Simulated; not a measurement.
**BaMg2Sb2: do energies and stresses tell the same story?**

The calculation used DFT LDA, scalar-relativistic, plane waves, PAW.

Plane waves to 420 eV, a k mesh through Γ of 6×6×4 on the computed 5-atom cell and Gaussian smearing (0.02 eV); no spin polarisation.

Relaxed cell: P-3m1, a = 4.708 Å, b = 4.708 Å, c = 7.964 Å, α = 90.00°, β = 90.00°, γ = 120.00°, 5 atoms in the primitive cell. Whether it is the stable form of this composition wasn't checked.

Energies at zero smearing and pressures from the stress tensor, at volumes with shape and atoms relaxed:
| V (Å³/atom) | E − E(first) (meV/atom) | P (GPa) |
| --- | --- | --- |
| 26.904 | 0.00 | 7.14 |
| 27.821 | -34.30 | 4.90 |
| 28.738 | -56.78 | 3.00 |
| 29.655 | -69.17 | 1.37 |
| 30.572 | -72.97 | -0.01 |
| 31.489 | -69.44 | -1.19 |
| 32.407 | -59.66 | -2.20 |
| 33.630 | -38.46 | -3.32 |

Problem. Check P = −dE/dV between neighbouring volumes, and get the bulk modulus from the pressures alone.

Solution. With 1 eV/Å³ = 160.2 GPa:
```csv
middle V (Å³/atom),−ΔE/ΔV (GPa),mean P (GPa)
27.362,5.992,6.022
28.279,3.926,3.951
29.197,2.165,2.187
30.114,0.664,0.682
31.031,-0.616,-0.602
31.948,-1.709,-1.696
33.018,-2.777,-2.758
```

The two differ by 0.03 GPa at most. The mean of two end pressures misses the average over a step by about ΔV² P″/12, up to 0.03 GPa here; with that taken off 0.00 GPa remains. Around V = 30.572 Å³/atom, the two neighbours give B = −V ΔP/ΔV = 30.572 × 2.57 / 1.834 = 42.8 GPa, against B0 = 42.6 GPa from the Birch–Murnaghan fit of the energies.

Wall-clock times with 5 atoms in the input, where recorded: LDA fixed-volume relaxation (4 runs), 26 to 32 s each; LDA cell relaxation, 43 s; LDA single point, 76 s. They ran on one thread of Arm Neoverse V2. Launch command: `dft run input.yaml --threads 1 --pin off --max-ram 2560MiB --backend cpu --events-out ev --progress --plain --runs-dir out`. This isn't a like-for-like benchmark. The hosts were shared, so the times are rough. The program was a development build.
